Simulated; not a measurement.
Runs of the program on ScAl. Symmetry: Pm-3m, No. 221, cubic system. Conventional cell: a = 3.370 Å, b = 3.370 Å, c = 3.370 Å, α = 90.00°, β = 90.00°, γ = 90.00°. Around Sc (site symmetry m-3m) lie 8 Al at 2.92 Å. Al (site symmetry m-3m) is surrounded by 8 Sc at 2.92 Å. The cell comes from a database or a generator and needn't be the stable form of this composition.

```tsv
level	cutoff (eV)	gap on the mesh (eV)	pressure (GPa)	relaxed volume (Å³/atom)
PBEsol	420	none	0.0	18.71
LDA	420	none	0.0	18.10
revPBE	420	none	0.0	19.69
r2SCAN	500	none	0.0	(b)
RPBE	420	none	0.0	(a)
```

Alike in all rows: task relaxation of cell and atoms; potentials or basis built-in PAW; no spin polarisation; cell relaxed; k mesh 8 × 8 × 8; smearing fermi-dirac 0.05 eV.

Question: Fill in the values left out.

Answer: (a) 19.83; (b) 19.14.

Caveats: the plane-wave basis is chosen anew once the cell has moved, so the energies of steps on either side of that aren't comparable; the PAW data sets come from PBE, with cores solved anew for the run's functional, which leaves a small shift of forces and pressure.

A gap of «none» marks a metal or a gap under the smearing width.

Runs at the PBE level aren't shown here.

Wall times with 2 atoms in the input: LDA cell relaxation, 3.4 s; RPBE cell relaxation, 3.8 s; r2SCAN cell relaxation, 3.8 s; revPBE cell relaxation, 3.9 s; PBEsol cell relaxation, 4.3 s. They ran on 2 threads of Arm Neoverse V1. Each time covers all that its run computed. The hosts were shared with other jobs. The program was a development build.
